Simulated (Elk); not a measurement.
The system is KF (Carobbiite).

```
K F
1.0
     0.00000    2.67185    2.67185
     2.67185    0.00000    2.67185
     2.67185    2.67185    0.00000
K F
1 1
Direct
  0.00000 0.00000 0.00000
  0.50000 0.50000 0.50000
```

Base run:

- Program: Elk 11.2.3 (patched build)
- Functional: LDA
- Potentials or basis: APW+lo
- rgkmax: 8
- k mesh: 9 × 9 × 9
- Occupations: fermi-dirac, width 0.05 eV
- Spin: no spin polarisation

Its results: band gap on the k mesh 5.80 eV, direct.

Problem. The run is repeated on the same cell with these changes: functional from LDA to PBEsol. What comes out?

Solution. Band gap on the k mesh 6.05 eV, direct.

Time and hardware: of two timed runs behind this (inputs of 2 atoms), the shorter took 12 s of wall time and the longer 14 s, on 2 threads of Intel Xeon Platinum 8259CL (Skylake/Cascade Lake). The hosts were shared with other jobs.
